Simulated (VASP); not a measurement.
A calculation with VASP 6.6.1 of SrHg (native input, structure from a POSCAR):

Contents of INCAR:

```
SYSTEM = SrHg
ALGO     = Normal         ! electronic algorithm
EDIFF    = 1E-6           ! SCF threshold, eV
ENCUT    = 550            ! plane-wave cutoff, eV
GGA      = PS             ! functional
ISIF     = 2              ! what is computed and relaxed
ISMEAR   = 0              ! smearing method
LASPH    = .True.         ! aspherical terms in the spheres
LCHARG   = .False.        ! write CHGCAR
LREAL    = .False.        ! projectors in reciprocal space
LWAVE    = .False.        ! write WAVECAR
NELM     = 100            ! most SCF steps
PREC     = Accurate       ! precision mode
SIGMA    = 0.02           ! smearing width, eV
```

File KPOINTS:

```
k-points
0
Gamma
  7 7 7
  0 0 0
```

File POSCAR:

```
SrHg
1.0
    3.9550000000      0.0000000000      0.0000000000
    0.0000000000      3.9550000000      0.0000000000
    0.0000000000      0.0000000000      3.9550000000
Hg Sr
1 1
Cartesian
    0.0000000000      0.0000000000      0.0000000000
    1.9775000000      1.9775000000      1.9775000000
```

Potentials or basis: VASP PAW PBE potentials, release 64 (Hg_sv_GW, Sr_sv_GW).

Command:

```sh
$ cat potpaw_PBE.64/Hg_sv_GW/POTCAR potpaw_PBE.64/Sr_sv_GW/POTCAR > POTCAR
$ mpirun -np 1 vasp_std > vasp.out
```

Question: Write the same calculation in another form: ASE script, structure from a CIF.

Answer: As run:

File run.py:

```python
from ase.calculators.vasp import Vasp
from ase.dft.bandgap import bandgap
from ase.io import read

atoms = read('SrHg.cif', primitive_cell=True, subtrans_included=False)
calc = Vasp(
    directory='calc',
    xc='pbesol',
    pp='PBE',
    setups='gw',
    prec='Accurate',
    encut=550,
    ediff=1e-07,
    ismear=0,
    sigma=0.02,
    lreal=False,
    lasph=True,
    nelm=100,
    algo='Normal',
    isif=2,
    lwave=False,
    lcharg=True,
    lelf=True,
    lvhar=True,
    kpts=[7, 7, 7],
    gamma=True,
)
atoms.calc = calc

print('energy (eV):', atoms.get_potential_energy())
print('free energy (eV):', atoms.get_potential_energy(force_consistent=True))
print('forces (eV/A):')
print(atoms.get_forces())
print('stress (eV/A^3, Voigt):', atoms.get_stress())
print('Fermi level (eV):', calc.get_fermi_level())
gap, top, bottom = bandgap(calc)
print('band gap (eV):', gap, 'from (spin, k, band)', top, 'to', bottom)
```

SrHg.cif

```cif
data_SrHg
_cell_length_a 3.95500000
_cell_length_b 3.95500000
_cell_length_c 3.95500000
_cell_angle_alpha 90.00000000
_cell_angle_beta 90.00000000
_cell_angle_gamma 90.00000000
_space_group_name_H-M_alt 'Pm-3m'
_space_group_name_Hall '-P 4 2 3'
_space_group_IT_number 221
loop_
_space_group_symop_operation_xyz
'x,y,z'
'-x,-y,-z'
'-y,x,z'
'y,-x,-z'
'-x,-y,z'
'x,y,-z'
'y,-x,z'
'-y,x,-z'
'x,-y,-z'
'-x,y,z'
'-y,-x,-z'
'y,x,z'
'-x,y,-z'
'x,-y,z'
'y,x,-z'
'-y,-x,z'
'z,x,y'
'-z,-x,-y'
'z,-y,x'
'-z,y,-x'
'z,-x,-y'
'-z,x,y'
'z,y,-x'
'-z,-y,x'
'-z,x,-y'
'z,-x,y'
'-z,-y,-x'
'z,y,x'
'-z,-x,y'
'z,x,-y'
'-z,y,x'
'z,-y,-x'
'y,z,x'
'-y,-z,-x'
'x,z,-y'
'-x,-z,y'
'-y,z,-x'
'y,-z,x'
'-x,z,y'
'x,-z,-y'
'-y,-z,x'
'y,z,-x'
'-x,-z,-y'
'x,z,y'
'y,-z,-x'
'-y,z,x'
'x,-z,y'
'-x,z,-y'
loop_
_atom_site_label
_atom_site_type_symbol
_atom_site_symmetry_multiplicity
_atom_site_Wyckoff_symbol
_atom_site_fract_x
_atom_site_fract_y
_atom_site_fract_z
_atom_site_occupancy
Hg1 Hg 1 a 0.0000000000 0.0000000000 0.0000000000 1
Sr1 Sr 1 b 0.5000000000 0.5000000000 0.5000000000 1
```

Potentials or basis: VASP PAW PBE potentials, release 64 (Hg_sv_GW, Sr_sv_GW).

Launch:

```console
$ python run.py
```

Both were run:

|  | native input, structure from a POSCAR | ASE script, structure from a CIF |
| --- | --- | --- |
| Pressure | -0.7 GPa | -0.7 GPa |
| Band gap on the k mesh | none (metal or under the smearing width) | none (metal or under the smearing width) |

Keys that steer only the numerical path or the files written may differ.

Caveat: the PAW data sets were made with another functional, which shifts forces and pressure a little.

Of two timed runs behind this (PBEsol single point; inputs of 2 atoms), the shorter took 16 s of wall time and the longer 19 s, on one MPI rank of Intel Xeon 6975P-C (Granite Rapids). The hosts were shared with other jobs, which can slow a run.
